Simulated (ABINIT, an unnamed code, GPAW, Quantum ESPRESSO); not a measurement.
**NbW: 4 runs at one level of theory**

```
CELL_PARAMETERS angstrom
1.61743 -2.27363 0.00000
1.61743 2.27363 0.00000
0.00000 0.00000 4.59849
ATOMIC_POSITIONS crystal
W 0.50000 0.50000 0.50000
Nb 0.00000 0.00000 0.00000
```

The cell comes from a database or a generator and needn't be the stable form of this composition.

Alike in all runs: task single point; functional PBEsol; k mesh 10 × 10 × 6; occupations fermi-dirac, width 0.05 eV; no spin polarisation; no spin-orbit coupling. Pressure is positive in compression and, in plane waves, holds the error of the finite cutoff.

```csv
program and potentials,plane-wave cutoff (eV),notes,band gap (eV),pressure (GPa)
"ABINIT, PseudoDojo NC SR PBEsol v0.4.1 standard",1116,-,no gap,-6.61
"Quantum ESPRESSO, GBRV 1.5 PBEsol",762,-,?,?
"GPAW, PAW data sets generated for this functional",600,-,no gap,-7.38
"unnamed code, all-electron LAPW, scalar-relativistic",-,-,no gap,-6.73
```

Q: Estimate from the other rows what the run with Quantum ESPRESSO, GBRV 1.5 PBEsol gave.

A: No band gap; pressure -6.86 GPa. The other rows, which needn't bracket it: pressure -7.38 to -6.61.

The unnamed code was a development build. Quantum ESPRESSO was version 7.5.
